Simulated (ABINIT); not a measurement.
Wanted: the native input for an ABINIT 10.8.3 (patched build) run.

* Task: single point
* Functional: PBE
* Potentials or basis: PseudoDojo NC SR PBE v0.4.1 standard
* Cutoff: 707 eV
* k mesh: 7 × 7 × 6
* Occupations: fermi-dirac, width 0.05 eV
* Spin: no spin polarisation

HfS:

```
Hf S
1.0
     3.38520    0.00000    0.00000
    -1.69260    2.93167    0.00000
     0.00000    0.00000    3.42924
Hf S
1 1
Cartesian
  0.0000 0.0000 0.0000
  1.6926 0.9772 1.7146
```

The cell comes from a database or a generator and needn't be the stable form of this composition.

These files were run (other wordings do the same):

run.abi

```
# Pseudopotentials
pp_dirpath "./"
pseudos "Hf.upf, S.upf"

# Structure
acell 6.3970933118 6.3970933117 6.4803167811
rprim
     1.0000000000     0.0000000000     0.0000000000
    -0.5000000000     0.8660254038     0.0000000000
     0.0000000000     0.0000000000     1.0000000000
ntypat 2
znucl 72 16
natom 2
typat 1 2
xred
     0.0000000000     0.0000000000     0.0000000000
     0.6666666667     0.3333333333     0.5000000000

# Plane-wave basis
ecut 707.496042 eV

# k points
kptopt 1
ngkpt 7 7 6
nshiftk 1
shiftk 0.0 0.0 0.0

# Exchange and correlation
ixc 11

# Bands and occupations
nband 13
occopt 3
tsmear 0.05 eV

# SCF cycle
nstep 100
tolvrs 1.0e-10

# Output
iomode 3
prtwf 0
prtden 0
prteig 0
prtebands 0
enunit 2
```

Potentials or basis: PseudoDojo NC SR PBE v0.4.1 standard.

Command:

```sh
$ mpirun --bind-to none -np 4 abinit run.abi > log 2>&1
```

It gave:

The pressure is 2.1 GPa, the band gap on the k mesh is none (metal or under the smearing width) and the valence electrons inside the program's atomic spheres are Hf 8.43; S 4.02.

It took 6.2 s on 4 MPI ranks on Arm Neoverse V1 (shared host), peak memory 0.24 GiB a rank.
